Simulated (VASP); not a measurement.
# Li2Se (Fm-3m) in VASP: further runs

The runs below take Li2Se through relaxation of cell and atoms, single point, electron localisation function, atomic charges, with vdW-DF2, PBEsol, PBE+D3, HSE06+D4.

All numbers are computed with VASP 6.6.1; they aren't measurements. Logs are shortened: lines on timing, memory, paths and dates and some standing lists are left out, and cuts for length are marked.

### 1 The structure

It takes space group Fm-3m (No. 225, cubic). Conventional cell: a = 6.005 Å, b = 6.005 Å, c = 6.005 Å, α = 90.00°, β = 90.00°, γ = 90.00°. Around Se (site symmetry m-3m) lie 8 Li at 2.60 Å. Li (site symmetry -43m) has 4 Se at 2.60 Å as nearest neighbours.

### 2 Relaxation of cell and atoms, vdW-DF2

The input, INCAR:

```
SYSTEM = Li2Se
PREC = Accurate ; ENCUT = 600
EDIFF = 1E-7 ; ISMEAR = -1
SIGMA = 0.05 ; LREAL = .False.
LASPH = .True. ; NELM = 100
ALGO = Normal ; ISIF = 3
LWAVE = .False. ; LCHARG = .False.
GGA = ML ; LUSE_VDW = .True.
AGGAC = 0.0 ; ZAB_VDW = -1.8867
IBRION = 2 ; NSW = 60
EDIFFG = -0.02
```

The input, KPOINTS:

```
Automatic mesh
0
Gamma
  8 8 8
  0 0 0
```

The input, POSCAR:

```
Li2Se
1.0
    0.0000000000      3.0025000000      3.0025000000
    3.0025000000      0.0000000000      3.0025000000
    3.0025000000      3.0025000000      0.0000000000
Se Li
1 2
Direct
    0.0000000000      0.0000000000      0.0000000000
    0.7500000000      0.7500000000      0.7500000000
    0.2500000000      0.2500000000      0.2500000000
```

Potentials or basis: VASP PAW PBE potentials, release 64 (Se, Li_sv).

On the command line:

```
$ cat potpaw_PBE.64/Se/POTCAR potpaw_PBE.64/Li_sv/POTCAR > POTCAR
$ mpirun -np 1 vasp_std > vasp.out
```

OUTCAR:

```text
SYSTEM = Li2Se
   PREC = Accurate
   ENCUT = 600
   EDIFF = 1E-7
   ISMEAR = -1
   LREAL = .False.
   LASPH = .True.
   NELM = 100
   ISIF = 3
   GGA = ML
   IBRION = 2
   NSW = 60
   EDIFFG = -0.02

 ion  position               nearest neighbor table
   1  0.000  0.000  0.000-   2 2.60   3 2.60   2 2.60   2 2.60   2 2.60   3 2.60   3 2.60   3 2.60

   2  0.750  0.750  0.750-   1 2.60   1 2.60   1 2.60   1 2.60
   3  0.250  0.250  0.250-   1 2.60   1 2.60   1 2.60   1 2.60

  LATTYP: Found a face centered cubic cell.
 ALAT       =     6.0050000000

  Lattice vectors:

 A1 = (   0.0000000000,   3.0025000000,   3.0025000000)
 A2 = (   3.0025000000,   0.0000000000,   3.0025000000)
 A3 = (   3.0025000000,   3.0025000000,   0.0000000000)

Analysis of symmetry for initial positions (statically):
=====================================================================
 Subroutine PRICEL returns:
 Original cell was already a primitive cell.

 Routine SETGRP: Setting up the symmetry group for a
 face centered cubic supercell.

 Subroutine GETGRP returns: Found 48 space group operations
 (whereof 48 operations were pure point group operations)
 out of a pool of 48 trial point group operations.

The static configuration has the point symmetry O_h .

Analysis of symmetry for dynamics (positions and initial velocities):
=====================================================================
 Subroutine PRICEL returns:
 Original cell was already a primitive cell.

 Routine SETGRP: Setting up the symmetry group for a
 face centered cubic supercell.

 Subroutine GETGRP returns: Found 48 space group operations
 (whereof 48 operations were pure point group operations)
 out of a pool of 48 trial point group operations.

The dynamic configuration has the point symmetry O_h .

 Subroutine INISYM returns: Found 48 space group operations
 (whereof 48 operations are pure point group operations),
 and found     1 'primitive' translations

----------------------------------------------------------------------------------------

                                     Primitive cell

  volume of cell :      54.1351

  direct lattice vectors                    reciprocal lattice vectors
     0.000000000  3.002500000  3.002500000    -0.166527893  0.166527893  0.166527893
     3.002500000  0.000000000  3.002500000     0.166527893 -0.166527893  0.166527893
     3.002500000  3.002500000  0.000000000     0.166527893  0.166527893 -0.166527893
[... 103 lines left out ...]
   IALGO  =     38    algorithm
   IMIX   =      4    mixing-type and parameters
     AMIX     =   0.40;   BMIX     =  1.00
     AMIX_MAG =   1.60;   BMIX_MAG =  1.00
  volume/ion in A,a.u.               =      18.05       121.77
  Fermi-wavevector in a.u.,A,eV,Ry     =   0.990776  1.872296 13.355989  0.981637
  Thomas-Fermi vector in A             =   2.122471
   LORBIT       =      0    0 simple, 1 ext, 2 COOP (PROOUT), +10 PAW based schemes
   GGA     = ML    functional components
   LHFCALC =     F    Hartree Fock is set to
   AEXX    =    0.0000 exact exchange contribution
   IVDW_NL    =     1    kernel type
   BPARAM     = 6.3000
   IVDW    =     0    specifies the selected vdW correction
   LEPSILON=     F    determine dielectric tensor
   LRPA    =     F    only Hartree local field effects (RPA)
 conjugate gradient relaxation of ions
 non-spin polarized calculation
  energy-cutoff  :      600.00
  volume of cell :       54.14
 maximum number of plane-waves:      1832
 NGX is ok and might be reduce to    36
   NGX = 17   NGY = 17   NGZ = 17

--------------------------------------- Ionic step        1  -------------------------------------------

 number of electron      11.9999992 magnetization

 Free energy of the ion-electron system (eV)
  ---------------------------------------------------
  ext. energy  EPLUGINS =         0.00000000
  ---------------------------------------------------
  free energy    TOTEN  =        -7.93076626 eV

  energy without entropy =       -7.93076626  energy(sigma->0) =       -7.93076626

------------------------ aborting loop because EDIFF is reached ----------------------------------------

  FORCE on cell =-STRESS in cart. coord.  units (eV):
  Direction    XX          YY          ZZ          XY          YZ          ZX
  --------------------------------------------------------------------------------------
  -------------------------------------------------------------------------------------
  Total        0.4777890      0.4777890      0.4777890      0.0000000     -0.0000000     -0.0000000
  in kB       14.1405944     14.1405944     14.1405944      0.0000000     -0.0000000     -0.0000000
  external PRESSURE =      14.1405944 kB  Pullay stress =       0.0000000 kB
[... 65 lines left out ...]
--------------------------------------- Ionic step        3  -------------------------------------------

 number of electron      11.9999994 magnetization

 Free energy of the ion-electron system (eV)
  ---------------------------------------------------
  ext. energy  EPLUGINS =         0.00000000
  ---------------------------------------------------
  free energy    TOTEN  =        -7.94044968 eV

  energy without entropy =       -7.94044968  energy(sigma->0) =       -7.94044968

 E-fermi :   1.9242     XC(G=0):  -7.9897

 val. band max:        0.7917890292   @ k =   0.0000   0.0000   0.0000
 cond. band min:       3.9531165659   @ k =   0.5000   0.5000   0.0000
 fundamental gap:      3.1613275368
 Fermi energy:         1.9242094518

 k-point     1 :       0.0000    0.0000    0.0000
  band No.  band energies     occupation
      1     -45.4273      2.00000
      2     -45.4098      2.00000
      3     -10.5574      2.00000
      4       0.7918      2.00000
      5       0.7918      2.00000
      6       0.7918      2.00000
      7       4.1206      0.00000
      8       6.4376      0.00000
      9       6.4376      0.00000
     10       6.4376      0.00000
[... 287 lines left out ...]
 k-point    24 :      -0.3750    0.2500    0.1250
  band No.  band energies     occupation
      1     -45.4182      2.00000
      2     -45.4182      2.00000
      3     -10.1890      2.00000
      4      -1.6268      2.00000
      5      -0.4198      2.00000
      6      -0.0613      2.00000
      7       6.2896      0.00000
      8       6.4725      0.00000
      9       8.3497      0.00000
     10       9.0608      0.00000

 [... further k-points ...]

------------------------ aborting loop because EDIFF is reached ----------------------------------------

  FORCE on cell =-STRESS in cart. coord.  units (eV):
  Direction    XX          YY          ZZ          XY          YZ          ZX
  --------------------------------------------------------------------------------------
  -------------------------------------------------------------------------------------
  Total       -0.0162087     -0.0162087     -0.0162087     -0.0000000     -0.0000000      0.0000000
  in kB       -0.4596858     -0.4596858     -0.4596858     -0.0000000     -0.0000000      0.0000000
  external PRESSURE =      -0.4596858 kB  Pullay stress =       0.0000000 kB
[... 22 lines left out ...]
  energy  without entropy=       -7.9404496821  energy(sigma->0) =       -7.94044968

Total vdW correction in eV:      2.3004372

 reached required accuracy - stopping structural energy minimisation
```

OSZICAR:

```text
N       E                     dE             d eps       ncg     rms          rms(c)
DAV:   1     0.448791085106E+02    0.44879E+02   -0.62871E+03   580   0.130E+03
DAV:   2    -0.193362492025E+01   -0.46813E+02   -0.44173E+02   752   0.202E+02
DAV:   3    -0.773443928084E+01   -0.58008E+01   -0.57821E+01   954   0.573E+01
[... 26 lines left out ...]
DAV:   4    -0.794045611699E+01    0.18375E-03   -0.48382E-04  1016   0.170E-01    0.463E-02
DAV:   5    -0.794045126133E+01    0.48557E-05   -0.77186E-05  1040   0.745E-02    0.230E-02
DAV:   6    -0.794044950563E+01    0.17557E-05   -0.52080E-06   912   0.205E-02    0.443E-03
DAV:   7    -0.794044972667E+01   -0.22105E-06   -0.13791E-06   722   0.868E-03    0.166E-03
DAV:   8    -0.794044968214E+01    0.44538E-07   -0.45962E-08   344   0.246E-03
   3 F= -.79404497E+01 E0= -.79404497E+01  d E =-.968342E-02
```

Wall time 2 min (1 thread of AMD EPYC 9R45 (Zen 5), shared host); peak memory 0.45 GiB.

What came out:

* Free energy: -7.9404 eV
* Relaxed volume: 18.83 Å³/atom
* Relaxed cell: a = 4.307 Å, b = 4.307 Å, c = 4.307 Å, α = 60.00°, β = 60.00°, γ = 60.00°
* Space group after relaxing (to 0.05 Å): Fm-3m (No. 225)
* Energy gained by relaxing: 3.2 meV/atom
* Ionic steps: 3
* Pressure after relaxing: 0.0 GPa
* Band gap on the k mesh: 3.16 eV, indirect (least direct gap 3.33 eV)

The path:
```tsv
step	energy change (eV)	largest force (eV/Å)	pressure (GPa)	volume (Å³)
1	0.0000	0.0000	1.41	54.14
2	-0.0078	0.0000	0.60	55.39
3	-0.0097	0.0000	-0.05	56.49
```

Final structure:
```xyz
3
Lattice="0.0000 3.0455 3.0455 3.0455 0.0000 3.0455 3.0455 3.0455 0.0000" Properties=species:S:1:pos:R:3 pbc="T T T"
Se    0.0000    0.0000    0.0000
Li    4.5682    4.5682    4.5682
Li    1.5227    1.5227    1.5227
```

Levels at points of the mesh, in eV from the valence-band top:
```
           k point  band 3  band 4  band 5  band 6  band 7  band 8  band 9  band 10
(0.00, 0.00, 0.00)  -11.35    0.00    0.00    0.00    3.33    5.65    5.65     5.65
(0.50, 0.00, 0.00)  -11.03   -2.69   -0.49   -0.49    5.01    6.01    6.01     7.95
(0.50, 0.50, 0.00)  -10.93   -2.13   -1.33   -1.33    3.16    6.15   10.08    10.08
```

Caveat: the cutoff is under 1.25 times the usual one of these potentials, so pressure, stress and relaxed cells hold a basis-set (Pulay) error; the PAW data sets were made with another functional, which shifts forces and pressure a little. A k mesh can miss the band edges.

### 3 Single point, PBEsol

The input, INCAR:

```
PREC = Accurate
ENCUT = 520
EDIFF = 1E-7
ISMEAR = 0
SIGMA = 0.02
LREAL = F
LASPH = T
NELM = 80
ALGO = Normal
ISIF = 2
LWAVE = F
LCHARG = T
GGA = PS
LELF = T
LVHAR = T
```

The input, KPOINTS:

```
Automatic mesh
0
Gamma
  8 8 8
```

POSCAR is that of step 2.

Potentials or basis: VASP PAW PBE potentials, release 64 (Se, Li_sv).

On the command line:

```
$ cat potpaw_PBE.64/Se/POTCAR potpaw_PBE.64/Li_sv/POTCAR > POTCAR
$ mpirun -np 1 vasp_std > vasp.out
```

It took 7.6 s on 1 thread of Intel Xeon 6975P-C (Granite Rapids), shared host; peak memory 0.18 GiB.

The run converged. Its results:

```
Free energy            : -11.5558 eV
Band gap on the k mesh : 2.83 eV, indirect (least direct gap 3.24 eV)
```

Levels at points of the mesh, in eV from the valence-band top:
| k point | band 3 | band 4 | band 5 | band 6 | band 7 | band 8 | band 9 | band 10 |
| --- | --- | --- | --- | --- | --- | --- | --- | --- |
| (0.00, 0.00, 0.00) | -11.41 | 0.00 | 0.00 | 0.00 | 3.24 | 5.57 | 5.57 | 5.57 |
| (0.50, 0.00, 0.00) | -11.04 | -2.94 | -0.53 | -0.53 | 5.03 | 5.89 | 5.89 | 7.78 |
| (0.50, 0.50, 0.00) | -10.93 | -2.29 | -1.45 | -1.45 | 2.83 | 6.14 | 10.21 | 10.21 |

Caveat: the cutoff is under 1.25 times the usual one of these potentials, so pressure, stress and relaxed cells hold a basis-set (Pulay) error; the PAW data sets were made with another functional, which shifts forces and pressure a little. A k mesh can miss the band edges.

### 4 Single point, PBEsol

The input, run.py:

```python
from ase import Atoms
from ase.calculators.vasp import Vasp
from ase.dft.bandgap import bandgap

atoms = Atoms(
    ['Se', 'Li', 'Li'],
    cell=[[0.0, 3.0025, 3.0025], [3.0025, 0.0, 3.0025], [3.0025, 3.0025, 0.0]],
    scaled_positions=[[0.0, 0.0, 0.0], [0.75, 0.75, 0.75], [0.25, 0.25, 0.25]],
    pbc=True,
)
calc = Vasp(
    directory='calc',
    xc='pbesol',
    pp='PBE',
    setups='materialsproject',
    prec='Accurate',
    encut=520,
    ediff=1e-07,
    ismear=0,
    sigma=0.02,
    lreal=False,
    lasph=True,
    nelm=100,
    algo='Fast',
    isif=2,
    lwave=False,
    lcharg=True,
    lelf=True,
    lvhar=True,
    kpts=[8, 8, 8],
    gamma=True,
    nbands=13,
)
atoms.calc = calc

print('energy (eV):', atoms.get_potential_energy())
print('free energy (eV):', atoms.get_potential_energy(force_consistent=True))
print('forces (eV/A):')
print(atoms.get_forces())
print('stress (eV/A^3, Voigt):', atoms.get_stress())
print('Fermi level (eV):', calc.get_fermi_level())
gap, top, bottom = bandgap(calc)
print('band gap (eV):', gap, 'from (spin, k, band)', top, 'to', bottom)
```

On the command line:

```
$ python run.py
```

It took 18 s on 1 thread of Intel Xeon 6975P-C (Granite Rapids), shared host; peak memory 0.18 GiB.

Results (log left out):

| Item | Value |
| --- | --- |
| Free energy | -11.5558 eV |
| Band gap on the k mesh | 2.83 eV, indirect (least direct gap 3.24 eV) |

Levels at points of the mesh, in eV from the valence-band top:
```
           k point  band 3  band 4  band 5  band 6  band 7  band 8  band 9  band 10
(0.00, 0.00, 0.00)  -11.41    0.00    0.00    0.00    3.24    5.57    5.57     5.57
(0.50, 0.00, 0.00)  -11.04   -2.94   -0.53   -0.53    5.03    5.89    5.89     7.79
(0.50, 0.50, 0.00)  -10.93   -2.29   -1.45   -1.45    2.83    6.14   10.21    10.21
```

Caveat: the cutoff is under 1.25 times the usual one of these potentials, so pressure, stress and relaxed cells hold a basis-set (Pulay) error; the PAW data sets were made with another functional, which shifts forces and pressure a little.

### 5 Electron localisation function, PBE+D3

The input, INCAR:

```
SYSTEM = Li2Se
  PREC = Accurate
  ENCUT = 520
  EDIFF = 1E-7
  ISMEAR = 0
  SIGMA = 0.05
  LREAL = .False.
  LASPH = .True.
  NELM = 80
  ALGO = Fast
  ISIF = 2
  LWAVE = .False.
  LCHARG = .True.
  GGA = PE
  IVDW = 11
  LELF = .True.
```

The input, KPOINTS:

```
regular mesh
0
Gamma
  8 8 8
  0 0 0
```

The input, POSCAR:

```
Li2Se
1.0
    0.0000000000      3.0025000000      3.0025000000
    3.0025000000      0.0000000000      3.0025000000
    3.0025000000      3.0025000000      0.0000000000
Se Li
1 2
Cartesian
    0.0000000000      0.0000000000      0.0000000000
    4.5037500000      4.5037500000      4.5037500000
    1.5012500000      1.5012500000      1.5012500000
```

On the command line:

```
$ cat potpaw_PBE.64/Se/POTCAR potpaw_PBE.64/Li_sv/POTCAR > POTCAR
$ mpirun -np 1 vasp_std > vasp.out
```

Wall time 15 s (1 thread of Intel Xeon 6975P-C (Granite Rapids), shared host); peak memory 0.18 GiB.

It converged, with:

```yaml
Free_energy: -11.6870 eV
Band_gap_on_the_k_mesh: 2.97 eV, indirect (least direct gap 3.39 eV)
Dispersion_energy_per_atom: -0.185 eV
```

Levels at points of the mesh, in eV from the valence-band top:
| k point | band 4 | band 5 | band 6 | band 7 | band 8 | band 9 |
| --- | --- | --- | --- | --- | --- | --- |
| (0.00, 0.00, 0.00) | 0.00 | 0.00 | 0.00 | 3.39 | 5.62 | 5.62 |
| (0.50, 0.00, 0.00) | -2.90 | -0.53 | -0.53 | 5.11 | 5.96 | 5.96 |
| (0.50, 0.50, 0.00) | -2.27 | -1.44 | -1.44 | 2.97 | 6.18 | 10.31 |

Caveat: the cutoff is under 1.25 times the usual one of these potentials, so pressure, stress and relaxed cells hold a basis-set (Pulay) error.

### 6 Atomic charges, HSE06+D4

POSCAR is that of step 5.

The input, INCAR.step1:

```
SYSTEM = Li2Se
PREC = Accurate
ENCUT = 520
EDIFF = 1E-5
ISMEAR = -5
SIGMA = 0.05
LREAL = .False.
LASPH = .True.
NELM = 80
ALGO = Normal
ISIF = 2
LWAVE = .True.
GGA = PE
```

The input, INCAR.step2:

```
SYSTEM = Li2Se
PREC = Accurate
ENCUT = 520
EDIFF = 1E-6
ISMEAR = -5
SIGMA = 0.05
LREAL = .False.
LASPH = .True.
NELM = 80
ALGO = Normal
ISIF = 2
LWAVE = .False.
LCHARG = .True.
GGA = PE
LHFCALC = .True.
HFSCREEN = 0.2
PRECFOCK = Normal
IVDW = 13
LORBIT = 11
LELF = .True.
LVHAR = .True.
ISTART = 1
```

The input, KPOINTS:

```
Automatic mesh
0
Gamma
  4 4 4
  0 0 0
```

Potentials or basis: VASP PAW PBE potentials, release 54 (Se, Li_sv).

On the command line:

```
$ cat potpaw_PBE.54/Se/POTCAR potpaw_PBE.54/Li_sv/POTCAR > POTCAR
$ cp INCAR.step1 INCAR
$ mpirun -np 1 vasp_std > vasp.out
$ cp INCAR.step2 INCAR
$ mpirun -np 1 vasp_std > vasp.out
```

It took 73 s on 1 thread of Intel Xeon 6975P-C (Granite Rapids), shared host; peak memory 0.27 GiB.

Results (log left out):

| Item | Value |
| --- | --- |
| Free energy | -12.9084 eV |
| Band gap on the k mesh | 3.85 eV, indirect (least direct gap 4.37 eV) |
| Valence electrons inside the program's atomic spheres | Se 3.99; Li 2.07 |
| Dispersion energy per atom | -0.109 eV |

Levels at points of the mesh, in eV from the valence-band top:
| k point | band 4 | band 5 | band 6 | band 7 | band 8 | band 9 |
| --- | --- | --- | --- | --- | --- | --- |
| (0.00, 0.00, 0.00) | 0.00 | 0.00 | 0.00 | 4.37 | 6.69 | 6.69 |
| (0.50, 0.00, 0.00) | -3.16 | -0.56 | -0.56 | 6.18 | 7.01 | 7.01 |
| (0.50, 0.50, 0.00) | -2.50 | -1.54 | -1.54 | 3.85 | 7.22 | 11.64 |

Caveat: the k mesh is coarse (spacing up to 0.45 Å⁻¹), so the values aren't converged, least of all with exact exchange; the cutoff is under 1.25 times the usual one of these potentials, so pressure, stress and relaxed cells hold a basis-set (Pulay) error; the PAW data sets were made with another functional, which shifts forces and pressure a little. A k mesh can miss the band edges.

### 7 The runs side by side

```tsv
task	level	potentials or basis	cell	k mesh	cutoff (eV)	smearing	grid for exact exchange (PRECFOCK)	screening parameter	mesh quality	gap on the mesh (eV)
relaxation of cell and atoms	vdW-DF2	VASP PAW PBE potentials, release 64 (Se, Li_sv)	relaxed	8 × 8 × 8	600	fermi-dirac 0.05 eV	-	-	not flagged	3.16
single point	PBEsol	VASP PAW PBE potentials, release 64 (Se, Li_sv)	as given	8 × 8 × 8	520	gaussian 0.02 eV	-	-	not flagged	2.83
electron localisation function	PBE+D3	VASP PAW PBE potentials, release 64 (Se, Li_sv)	as given	8 × 8 × 8	520	gaussian 0.05 eV	-	-	not flagged	2.97
atomic charges	HSE06+D4	VASP PAW PBE potentials, release 54 (Se, Li_sv)	as given	4 × 4 × 4	520	tetrahedron	Normal	0.2 1/A	coarse	3.85
```

Alike in all rows: no spin polarisation.

Caveats: some runs use coarse meshes; the cutoff is under 1.25 times the usual one of these potentials, so pressure, stress and relaxed cells hold a basis-set (Pulay) error; the PAW data sets were made with another functional, which shifts forces and pressure a little (some runs).

Total energies depend on the potentials used, so only differences within one code and one set of settings carry meaning.
